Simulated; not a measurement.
Runs of the program on CrB4. It takes space group Immm (No. 71, orthorhombic). The conventional cell has a = 2.872 Å, b = 4.748 Å, c = 5.486 Å, α = 90.00°, β = 90.00°, γ = 90.00°. Cr (site symmetry mmm) has 12 B at 2.10 to 2.22 Å as nearest neighbours. B (site symmetry m) is surrounded by 4 B at 1.71 to 1.85 Å.

| fixed moment (μB) | pressure (GPa) | moment (μB) | largest force (eV/Å) |
| --- | --- | --- | --- |
| 3.0 | (b) | 3.00 | 0.65 |
| 1.5 | 1.1 | 1.50 | 0.71 |
| 4.5 | 33.2 | 4.50 | 0.23 |
| 0.8 | -4.3 | 0.80 | (a) |
| 6.0 | 52.5 | 6.00 | 0.43 |

Alike in all rows: task single point; level PBEsol; potentials or basis built-in PAW; spin collinear, ferromagnetic start; cell as given; k mesh 9 × 9 × 9; cutoff (eV) 420; smearing fermi-dirac 0.05 eV.

**Question.** Fill in the values left out.

**Answer.** (a) 0.66; (b) 14.8.

Caveats: the total moment is fixed, so each spin has its own Fermi level; a cell with one magnetic atom can't hold antiferromagnetic order, which such compounds often take; the PAW data sets come from PBE, with cores solved anew for the run's functional, which leaves a small shift of forces and pressure; the thresholds are loose for stress; the pressure on the cell as given is tens of GPa (some runs).

Time and hardware: 5 timed runs behind this (PBEsol single point; inputs of 5 atoms) needed 17 to 26 s of wall time each (median 21 s), on 2 threads of Intel Xeon at 2.5 GHz (Skylake/Cascade Lake). Launch command: `dft run input.yaml --threads 2 --pin off --max-ram 5632MiB --backend cpu --events-out ev --progress --plain --runs-dir out`. The hosts were shared, and the program was a development build.
